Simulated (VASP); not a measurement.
# Li4HN (I4_1/a) in VASP: reference runs

How does Li4HN come out in PBE? The cell is run as given and disturbed.

Program: VASP 6.6.1. These are calculated values, not measurements. Logs are shortened: lines on timing, memory, paths and dates and some standing lists are left out, and cuts for length are marked.

### 1 The structure

It takes space group I4_1/a (No. 88, tetragonal). Conventional cell: a = 4.877 Å, b = 4.877 Å, c = 9.877 Å, α = 90.00°, β = 90.00°, γ = 90.00°. N (site symmetry -4) has 8 Li at 2.02 to 2.07 Å as nearest neighbours. Li (site symmetry 1) is surrounded by 1 H at 1.95 Å and 2 N at 2.02 to 2.07 Å and 1 Li at 2.17 Å. Around H (site symmetry -4) lie 4 Li at 1.95 Å.

### 2 Single point, PBE (atoms moved at random, drawn with an rms of 0.05 Å)

File INCAR:

```
PREC = Accurate
ENCUT = 520
EDIFF = 1E-7
ISMEAR = -1
SIGMA = 0.05
LREAL = F
LASPH = T
NELM = 80
ALGO = Normal
ISIF = 2
LWAVE = F
LCHARG = T
GGA = PE
LELF = T
LVHAR = T
NBANDS = 30
```

File KPOINTS:

```
regular mesh
0
Gamma
  8 8 8
```

File POSCAR:

```
Li4HN
1.0
   -2.4382500000      2.4382500000      4.9384500000
    2.4382500000     -2.4382500000      4.9384500000
    2.4382500000      2.4382500000     -4.9384500000
N Li H
2 8 2
Direct
   -0.0009870000     -0.0065510000      0.0018160000
    0.7546610000      0.2450820000      0.5032050000
    0.7997180000      0.3044550000      0.9192730000
    0.6356010000      0.0349820000      0.9792040000
    0.3961380000      0.8812620000      0.1000940000
    0.0422790000      0.6494430000      0.0042910000
    0.9583560000      0.9464470000      0.6034640000
    0.1149310000      0.2044870000      0.5104940000
    0.3405670000      0.3528820000      0.3870590000
    0.6997930000      0.5946580000      0.4906210000
    0.5016250000      0.5035820000      0.0014120000
    0.2535420000      0.7471260000      0.4941620000
```

Potentials or basis: VASP PAW PBE potentials, release 64 (N, Li_sv, H).

On the command line:

```console
$ cat potpaw_PBE.64/N/POTCAR potpaw_PBE.64/Li_sv/POTCAR potpaw_PBE.64/H/POTCAR > POTCAR
$ mpirun -np 1 vasp_std > vasp.out
```

OUTCAR:

```text
PREC = Accurate
   ENCUT = 520
   EDIFF = 1E-7
   ISMEAR = -1
   LREAL = F
   LASPH = T
   NELM = 80
   ISIF = 2
   GGA = PE

 ion  position               nearest neighbor table
   1  0.999  0.993  0.002-   8 2.00   6 2.01   5 2.01  10 2.02   3 2.02   4 2.03   9 2.05   7 2.06

   2  0.755  0.245  0.503-   6 2.01   7 2.01  10 2.06   9 2.07   4 2.07   8 2.07   5 2.10   3 2.10

   3  0.800  0.304  0.919-   1 2.02   2 2.10   7 2.17   9 2.42   4 2.47   6 2.52
   4  0.636  0.035  0.979-   1 2.03   2 2.07   8 2.20   3 2.47  10 2.48  10 2.52   5 2.59
   5  0.396  0.881  0.100-   1 2.01   2 2.10   9 2.17   6 2.48   7 2.51   7 2.52   4 2.59
   6  0.042  0.649  0.004-   1 2.01   2 2.01  10 2.11   5 2.48   8 2.48   3 2.52   8 2.54
   7  0.958  0.946  0.603-   2 2.01   1 2.06   3 2.17  10 2.51   5 2.51   5 2.52   8 2.55
   8  0.115  0.204  0.510-   1 2.00   2 2.07   4 2.20   6 2.48   9 2.51   6 2.54   7 2.55
   9  0.341  0.353  0.387-   1 2.05   2 2.07   5 2.17   3 2.42   8 2.51  10 2.52
  10  0.700  0.595  0.491-   1 2.02   2 2.06   6 2.11   4 2.48   7 2.51   9 2.52   4 2.52
  11  0.502  0.504  0.001-
  12  0.254  0.747  0.494-

  LATTYP: Found a body centered tetragonal cell.
 ALAT       =     4.8765000000
 C/A-ratio  =     2.0254075669

  Lattice vectors:

 A1 = (  -2.4382500000,   2.4382500000,   4.9384500000)
 A2 = (   2.4382500000,  -2.4382500000,   4.9384500000)
 A3 = (   2.4382500000,   2.4382500000,  -4.9384500000)

Analysis of symmetry for initial positions (statically):
=====================================================================
 Subroutine PRICEL returns:
 Original cell was already a primitive cell.

 Routine SETGRP: Setting up the symmetry group for a
 body centered tetragonal supercell.

 Subroutine GETGRP returns: Found  1 space group operations
 (whereof  1 operations were pure point group operations)
 out of a pool of 16 trial point group operations.

The static configuration has the point symmetry C_1 .

Analysis of symmetry for dynamics (positions and initial velocities):
=====================================================================
 Subroutine PRICEL returns:
 Original cell was already a primitive cell.

 Routine SETGRP: Setting up the symmetry group for a
 body centered tetragonal supercell.

 Subroutine GETGRP returns: Found  1 space group operations
 (whereof  1 operations were pure point group operations)
 out of a pool of 16 trial point group operations.

The dynamic configuration has the point symmetry C_1 .

 Subroutine INISYM returns: Found  1 space group operations
 (whereof  1 operations are pure point group operations),
 and found     1 'primitive' translations

----------------------------------------------------------------------------------------

                                     Primitive cell

  volume of cell :     117.4376

  direct lattice vectors                    reciprocal lattice vectors
    -2.438250000  2.438250000  4.938450000     0.000000000  0.205065108  0.101246342
     2.438250000 -2.438250000  4.938450000     0.205065108  0.000000000  0.101246342
     2.438250000  2.438250000 -4.938450000     0.205065108  0.205065108  0.000000000

  length of vectors
     6.023156525  6.023156525  6.023156525     0.228697443  0.228697443  0.290005857

  position of ions in fractional coordinates (direct lattice)
     0.999013000  0.993449000  0.001816000
     0.754661000  0.245082000  0.503205000
     0.799718000  0.304455000  0.919273000
     0.635601000  0.034982000  0.979204000
     0.396138000  0.881262000  0.100094000
     0.042279000  0.649443000  0.004291000
     0.958356000  0.946447000  0.603464000
     0.114931000  0.204487000  0.510494000
     0.340567000  0.352882000  0.387059000
     0.699793000  0.594658000  0.490621000
     0.501625000  0.503582000  0.001412000
     0.253542000  0.747126000  0.494162000

  ion indices of the primitive-cell ions
   primitive index   ion index
                 1           1
                 2           2
                 3           3
                 4           4
                 5           5
                 6           6
                 7           7
                 8           8
                 9           9
                10          10
                11          11
                12          12

----------------------------------------------------------------------------------------

 KPOINTS: regular mesh

Automatic generation of k-mesh.
 Grid dimensions read from file:
 generate k-points for:    8    8    8

 Generating k-lattice:

  Cartesian coordinates                     Fractional coordinates (reciprocal lattice)
     0.000000000  0.025633139  0.012655793     0.125000000 -0.000000000  0.000000000
     0.025633139  0.000000000  0.012655793    -0.000000000  0.125000000  0.000000000
     0.025633139  0.025633139  0.000000000     0.000000000  0.000000000  0.125000000

  Length of vectors
     0.028587180  0.028587180  0.036250732

  Shift w.r.t. Gamma in fractional coordinates (k-lattice)
     0.000000000  0.000000000  0.000000000

 Subroutine IBZKPT returns following result:
 ===========================================

 Found    260 irreducible k-points:

 Following reciprocal coordinates:
            Coordinates               Weight
  0.000000  0.000000  0.000000      1.000000
  0.125000  0.000000 -0.000000      2.000000
  0.000000  0.125000 -0.000000      2.000000
  0.000000  0.125000 -0.125000      2.000000
  0.125000  0.000000 -0.125000      2.000000
  0.250000  0.000000 -0.000000      2.000000
[... 16 lines left out ...]
  0.000000  0.375000 -0.125000      2.000000
  0.125000  0.250000 -0.375000      2.000000
 [... further k-points ...]
   k-points           NKPTS =    260   k-points in BZ     NKDIM =    260   number of bands    NBANDS=     30
   number of dos      NEDOS =    301   number of ions     NIONS =     12
   total plane-waves  NPLWV = 110592
   dimension x,y,z NGX =    48 NGY =   48 NGZ =   48
   dimension x,y,z NGXF=    96 NGYF=   96 NGZF=   96
   ions per type =               2   8   2
   NGX,Y,Z   is equivalent  to a cutoff of  13.25, 13.25, 13.25 a.u.
   NGXF,Y,Z  is equivalent  to a cutoff of  26.50, 26.50, 26.50 a.u.
 SYSTEM =  unknown system
   PREC   = accura    normal or accurate (medium, high low for compatibility)
   ISTART =      0    job   : 0-new  1-cont  2-samecut
   ICHARG =      2    charge: 1-file 2-atom 10-const
   ISPIN  =      1    spin polarized calculation?
   LNONCOLLINEAR =      F non collinear calculations
   LSORBIT =      F    spin-orbit coupling
   LASPH  =      T    aspherical Exc in radial PAW
   ENCUT  =  520.0 eV  38.22 Ry    6.18 a.u.  11.20 11.20 11.20*2*pi/ulx,y,z
   NELM   =     80;   NELMIN=  2; NELMDL= -5     # of ELM steps
   EDIFF  = 0.1E-06   stopping-criterion for ELM
   LREAL  =      F    real-space projection
   EDIFFG = 0.1E-05   stopping-criterion for IOM
   NSW    =      0    number of steps for IOM
   IBRION =     -1    ionic relax: 0-MD 1-quasi-New 2-CG
   NFREE  =      0    steps in history (QN), initial steepest desc. (CG)
   ISIF   =      2    stress and relaxation
   ISYM   =      2    0-nonsym 1-usesym 2-fastsym
   POTIM  = 0.5000    time-step for ionic-motion
   TEBEG  =    0.0;   TEEND  =   0.0 temperature during run
   PSTRESS=    0.0 pullay stress
   NELECT =      36.0000    total number of electrons
   NUPDOWN=      -1.0000    fix difference up-down
   EMIN   =  10.00;   EMAX   =-10.00  energy-range for DOS
   EFERMI =   0.00;   METHOD = LEGACY
   ISMEAR =    -1;   SIGMA  =   0.05  broadening in eV -4-tet -1-fermi 0-gaus
   EFERMI_NEDOS =   21; number of points for ismear=-14 and -15
   IALGO  =     38    algorithm
   IMIX   =      4    mixing-type and parameters
     AMIX     =   0.40;   BMIX     =  1.00
     AMIX_MAG =   1.60;   BMIX_MAG =  1.00
  volume/ion in A,a.u.               =       9.79        66.04
  Fermi-wavevector in a.u.,A,eV,Ry     =   1.103841  2.085958 16.578230  1.218466
  Thomas-Fermi vector in A             =   2.240305
   LORBIT       =      0    0 simple, 1 ext, 2 COOP (PROOUT), +10 PAW based schemes
   GGA     = PE    functional components
   LHFCALC =     F    Hartree Fock is set to
   AEXX    =    0.0000 exact exchange contribution
   IVDW    =     0    specifies the selected vdW correction
   LEPSILON=     F    determine dielectric tensor
   LRPA    =     F    only Hartree local field effects (RPA)
 non-spin polarized calculation
  energy-cutoff  :      520.00
  volume of cell :      117.44
 maximum number of plane-waves:      3198
 NGX is ok and might be reduce to    48
   NGX = 23   NGY = 23   NGZ = 23

 number of electron      35.9999996 magnetization

 Free energy of the ion-electron system (eV)
  ---------------------------------------------------
  ext. energy  EPLUGINS =         0.00000000
  ---------------------------------------------------
  free energy    TOTEN  =       -43.47201820 eV

  energy without entropy =      -43.47201820  energy(sigma->0) =      -43.47201820

 E-fermi :   2.4150     XC(G=0):  -8.6628

 val. band max:        1.2821416512   @ k =  -0.2500  -0.3750  -0.1250
 cond. band min:       3.3647514364   @ k =   0.0000   0.0000   0.0000
 fundamental gap:      2.0826097852
 Fermi energy:         2.4149810984

 k-point     1 :       0.0000    0.0000    0.0000
  band No.  band energies     occupation
      1     -43.1869      2.00000
      2     -43.1148      2.00000
      3     -43.1023      2.00000
      4     -43.0515      2.00000
      5     -43.0345      2.00000
      6     -42.9943      2.00000
[... 22 lines left out ...]
     29      11.2119      0.00000
     30      11.2872      0.00000
[... 728 lines left out ...]
  band No.  band energies     occupation
      1     -43.1752      2.00000
      2     -43.1244      2.00000
      3     -43.1001      2.00000
      4     -43.0567      2.00000
      5     -43.0270      2.00000
      6     -42.9988      2.00000
[... 22 lines left out ...]
     29      11.5361      0.00000
     30      11.6464      0.00000

 [... further k-points ...]

------------------------ aborting loop because EDIFF is reached ----------------------------------------

  FORCE on cell =-STRESS in cart. coord.  units (eV):
  Direction    XX          YY          ZZ          XY          YZ          ZX
  --------------------------------------------------------------------------------------
  -------------------------------------------------------------------------------------
  Total       -0.0894105     -0.2004347     -0.2286929      0.0001528     -0.1162837      0.0377331
  in kB       -1.2198089     -2.7344896     -3.1200112      0.0020840     -1.5864346      0.5147856
  external PRESSURE =      -2.3581033 kB  Pullay stress =       0.0000000 kB

 VOLUME and BASIS-vectors are now :
 -----------------------------------------------------------------------------
  energy-cutoff  :      520.00
  volume of cell :      117.44
      direct lattice vectors                 reciprocal lattice vectors
    -2.438250000  2.438250000  4.938450000     0.000000000  0.205065108  0.101246342
     2.438250000 -2.438250000  4.938450000     0.205065108  0.000000000  0.101246342
     2.438250000  2.438250000 -4.938450000     0.205065108  0.205065108  0.000000000

 POSITION                                       TOTAL-FORCE (eV/Angst)
 -----------------------------------------------------------------------------------
     -0.00914      0.01799      9.83071         0.001011     -0.134858      0.268863
     -0.01554      2.46942      2.45213         0.030066     -0.210359     -0.083995
      1.03384      3.44899      0.91312         0.031325     -0.303947      0.076259
      0.92308      3.85200     -1.52411         0.103844      0.076431     -0.250093
      1.42691     -0.93880      5.81407        -0.048775      0.156421      0.129246
      1.49088     -1.46996      3.39484        -0.012030      0.288854     -0.217494
      1.44236      1.50043      6.42660        -0.167323     -0.050352      0.153139
      1.46307      1.02635     -0.94362         0.109082      0.062149     -0.100570
      0.97377      0.91372      1.51309         0.095853      0.290963      0.155042
      0.93991      1.45260      3.96967        -0.090216     -0.234627      0.058675
      0.00821     -0.00133      4.95719        -0.055672      0.094690     -0.084966
      2.40837      0.00141      2.50135         0.002834     -0.035365     -0.104106
 -----------------------------------------------------------------------------------
    total drift:                                0.000127     -0.000017     -0.000130

  FREE ENERGIE OF THE ION-ELECTRON SYSTEM (eV)
  ---------------------------------------------------
  free  energy   TOTEN  =       -43.4720181985 eV

  energy  without entropy=      -43.4720181985  energy(sigma->0) =      -43.47201820
```

It took 17 min on 1 thread of Intel Xeon Platinum 8488C (Sapphire Rapids), shared host; peak memory 0.79 GiB.

What came out:

```
Free energy            : -43.4720 eV
Largest force          : 0.362 eV/Å
Band gap on the k mesh : 2.08 eV, indirect (least direct gap 2.45 eV)
```

Forces on the atoms (eV/Å):
```
N    0.001 -0.135  0.269
N    0.030 -0.210 -0.084
Li   0.031 -0.304  0.076
Li   0.104  0.076 -0.250
Li  -0.049  0.156  0.129
Li  -0.012  0.289 -0.217
Li  -0.167 -0.050  0.153
Li   0.109  0.062 -0.101
Li   0.096  0.291  0.155
Li  -0.090 -0.235  0.059
H   -0.056  0.095 -0.085
H    0.003 -0.035 -0.104
```

Caveat: the cutoff is under 1.25 times the usual one of these potentials, so pressure, stress and relaxed cells hold a basis-set (Pulay) error.

### 3 Single point, PBE

File INCAR:

```
PREC     = Accurate       # precision mode
ENCUT    = 520            # plane-wave cutoff, eV
EDIFF    = 1E-7           # SCF threshold, eV
ISMEAR   = -1             # smearing method
SIGMA    = 0.05           # smearing width, eV
LREAL    = False          # projectors in reciprocal space
LASPH    = True           # aspherical terms in the spheres
NELM     = 80             # most SCF steps
ALGO     = Normal         # electronic algorithm
ISIF     = 2              # what is computed and relaxed
LWAVE    = False          # write WAVECAR
LCHARG   = True           # write CHGCAR
GGA      = PE             # functional
LELF     = True           # ELF
LVHAR    = True         
NBANDS   = 30             # bands
```

KPOINTS is that of step 2.

File POSCAR:

```
Li4HN
1.0
   -2.4382500000      2.4382500000      4.9384500000
    2.4382500000     -2.4382500000      4.9384500000
    2.4382500000      2.4382500000     -4.9384500000
N Li H
2 8 2
Direct
    0.0000000000      0.0000000000      0.0000000000
    0.7500000000      0.2500000000      0.5000000000
    0.7871000000      0.2987000000      0.8996000000
    0.6375000000      0.0371000000      0.9884000000
    0.3991000000      0.8875000000      0.1004000000
    0.0487000000      0.6491000000      0.0116000000
    0.9629000000      0.9513000000      0.6004000000
    0.1125000000      0.2129000000      0.5116000000
    0.3509000000      0.3625000000      0.3996000000
    0.7013000000      0.6009000000      0.4884000000
    0.5000000000      0.5000000000      0.0000000000
    0.2500000000      0.7500000000      0.5000000000
```

Potentials or basis: VASP PAW PBE potentials, release 64 (N, Li_sv, H).

On the command line:

```console
$ cat potpaw_PBE.64/N/POTCAR potpaw_PBE.64/Li_sv/POTCAR potpaw_PBE.64/H/POTCAR > POTCAR
$ mpirun -np 1 vasp_std > vasp.out
```

Run time: 4.7 min. Hardware: 1 thread of Intel Xeon 6975P-C (Granite Rapids), shared host; peak memory 0.43 GiB.

Results (log left out):

| Property | Result |
| --- | --- |
| Free energy | -43.5271 eV |
| Largest force | 0.076 eV/Å |
| Band gap on the k mesh | 2.07 eV, indirect (least direct gap 2.44 eV) |

Forces on the atoms (eV/Å):
```
N    0.000  0.000  0.000
N    0.000  0.000  0.000
Li   0.063 -0.032 -0.028
Li  -0.032 -0.063 -0.028
Li  -0.063  0.032 -0.028
Li   0.032  0.063 -0.028
Li  -0.063  0.032  0.028
Li   0.032  0.063  0.028
Li   0.063 -0.032  0.028
Li  -0.032 -0.063  0.028
H    0.000  0.000  0.000
H    0.000  0.000  0.000
```

Levels at points of the mesh, in eV from the valence-band top:
| k point | band 16 | band 17 | band 18 | band 19 | band 20 | band 21 |
| --- | --- | --- | --- | --- | --- | --- |
| (0.00, 0.00, 0.00) | -0.83 | -0.37 | -0.37 | 2.07 | 4.24 | 4.52 |
| (0.50, 0.00, 0.00) | -0.55 | -0.55 | -0.25 | 2.40 | 2.94 | 4.13 |
| (0.50, 0.50, 0.00) | -1.00 | -0.15 | -0.15 | 3.56 | 3.56 | 4.61 |
| (0.50, 0.50, 0.50) | -0.60 | -0.34 | -0.34 | 4.07 | 4.07 | 4.53 |

Caveat: the cutoff is under 1.25 times the usual one of these potentials, so pressure, stress and relaxed cells hold a basis-set (Pulay) error.
